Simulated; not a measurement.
Defects on Zn sites of ZnO

Host: ZnO (wurtzite type, P6_3mc), a cell from the COD. Each run holds one defect in a supercell and relaxes the ions at the host's lattice; DFT with the program (plane waves and PAW, scalar-relativistic, PBE). Charged cells have a uniform background.

```
   defect  cell charge  atoms in the cell  neighbours in the host (Å)  after relaxing (Å)  change (%)  gap on the mesh (eV)  absolute moment (μB)
Na for Zn           -1                 48                 4 O at 1.98           2.13–2.18        +8.7                   0.8      run without spin
Mg for Zn            0                 48                 4 O at 1.98                1.96        -0.8                   0.9      run without spin
Ga for Zn           +1                 32                 4 O at 1.98                1.89        -4.5                   0.7      run without spin
 Y for Zn           +1                 32                 4 O at 1.98                   ?           ?                     ?      run without spin
Ag for Zn           -1                 32                 4 O at 1.98           2.22–2.26       +13.9                  none      run without spin
Sn for Zn            0                 48                 4 O at 1.98           2.12–2.21        +9.7                   0.5      run without spin
Eu for Zn            0                 32                 4 O at 1.98           2.19–2.25       +11.7                  none                   6.9
Gd for Zn           +1                 32                 4 O at 1.98           2.13–2.18        +8.4                   0.9                   7.1
```

(1) Estimate the withheld values for Y for Zn (+1).

## Answers

(1) after relaxing (Å): 2.11–2.14; change (%): +7.0; gap on the mesh (eV): 0.9. The neighbours move outwards for Na for Zn (-1), Y for Zn (+1), Ag for Zn (-1), Sn for Zn, Eu for Zn and Gd for Zn (+1). They move inwards for Mg for Zn and Ga for Zn (+1). The widest shell is that of Ag for Zn (-1) (+13.9 %), the tightest that of Ga for Zn (+1) (-4.5 %). Over the substituted atoms the rank correlation of the mean distance with the covalent radius of the new atom is 0.38; the charge of the cells differs too.

The perfect cells hold 32 to 48 atoms, so the defects feel their images, and rows with different cells compare less closely. No gap above 0.1 eV remains in the cells of Ag for Zn (-1) and Eu for Zn, so the state there may be spread over the cell or only partly filled; the count of electrons, a small gap of the host in PBE or the small cell can cause that. The open d or f shell of Eu and Gd is treated in PBE without a Hubbard term. The calculated pressure of the neutral cells reaches 10 GPa. The atoms started on their sites, so minima off the site may be missed. Runs in which the defect rebuilt its surroundings (a neighbour moved by more than 0.75 Å, or the shell split) are left out, so the table shows the tamer cases.

Time and hardware: 8 timed runs behind this (inputs of 32 to 48 atoms) needed 1.7 to 3.9 min of wall time each (median 2.7 min), on 1 to 4 threads of various AMD EPYC, Arm Neoverse and Intel Xeon processors (where recorded). Launch command of the longest: `dft run input.yaml --threads 1 --pin off --max-ram 3072MiB --backend cpu --events-out ev --progress --plain --runs-dir out`. Some machines were shared, and the program was a development build.
